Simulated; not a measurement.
**Calculated ²³Na NMR of the central transition for Na5WNO4**

Cell: a Materials Project structure (computed, not necessarily an observed phase), atoms as given.

Space group Cmc2_1 (No. 36); a = 9.9937, b = 5.8472, c = 10.7720 Å.

```
site  Wyckoff  site symmetry       x       y       z
 Na1       8b              1  0.3147  0.1508  0.7592
 Na2       8b              1  0.1915  0.9846  0.0091
 Na5       4a            m..  0.5000  0.9286  0.0257
   W       4a            m..  0.5000  0.7082  0.7478
   N       4a            m..  0.5000  0.5976  0.2232
 O15       8b              1  0.3630  0.8248  0.6314
 O17       8b              1  0.3640  0.7801  0.8769
```

One atom of each set is listed; the run and its k-mesh use a cell of 22 atoms with edges of 5.79, 5.79, 10.77 Å.

Computed with an electronic-structure code: DFT, r2SCAN, plane waves and PAW, scalar-relativistic, 500 eV cutoff, Γ-centred 5×5×3 k-points, Fermi–Dirac smearing 0.02 eV.

²³Na has I = 3/2 and Q = 104.0 mb (Pyykkö 2018); at 7.05 T its Larmor frequency is ν₀ = 79.4 MHz. Only the quadrupole interaction is simulated: positions count from each site's isotropic chemical shift, and shift anisotropy, dipolar and J coupling are left out.

Simulated pattern of one Na site (static powder, Gaussian broadening 6 kHz):

| offset (kHz) | height |
| --- | --- |
| -86.7 | 0 |
| -83.3 | 2 |
| -79.8 | 13 |
| -76.4 | 29 |
| -72.9 | 36 |
| -69.5 | 37 |
| -66.1 | 38 |
| -62.6 | 39 |
| -59.2 | 41 |
| -55.7 | 42 |
| -52.3 | 44 |
| -48.8 | 45 |
| -45.4 | 47 |
| -42.0 | 49 |
| -38.5 | 52 |
| -35.1 | 55 |
| -31.6 | 58 |
| -28.2 | 62 |
| -24.8 | 67 |
| -21.3 | 75 |
| -17.9 | 89 |
| -14.4 | 100 |
| -11.0 | 94 |
| -7.6 | 85 |
| -4.1 | 81 |
| -0.7 | 81 |
| 2.8 | 82 |
| 6.2 | 82 |
| 9.7 | 93 |
| 13.1 | 94 |
| 16.5 | 65 |
| 20.0 | 45 |
| 23.4 | 40 |
| 26.9 | 37 |
| 30.3 | 35 |
| 33.7 | 32 |
| 37.2 | 26 |
| 40.6 | 12 |
| 44.1 | 2 |
| 47.5 | 0 |

(1) Which |C_Q| and η does the pattern imply?

Results:

(1) The pattern spans 119 kHz before broadening and its centre of gravity is at -16.2 kHz, which fixes P_Q; the places of the horns and steps fix η. That gives P_Q = 7.18 MHz, |C_Q| = 6.67 MHz and η = 0.69, the values that the calculation gives site Na5 (4 O at 2.27–2.29 Å, 1 N at 2.88 Å; also 4 Na at 3.11–3.16 Å). The other sites have |C_Q| = 2.87, 4.83 MHz. The sign of C_Q can't be read from the pattern.

At this cell the r2SCAN pressure is -6 GPa, so with r2SCAN the cell would shrink if it were relaxed. The entry's cell may itself be off. The largest force is 1.5 eV/Å, so the atoms aren't at the calculated equilibrium and relaxing them would move these values.

Hardware: 1 thread of Arm Neoverse V2 (aarch64; 8 cores open to the job, memory cap 2.5 GiB, no GPU), a shared host with a load of 0.3 a core. Wall time 2.2 min, CPU time 2.2 min, peak memory 1.4 GiB.
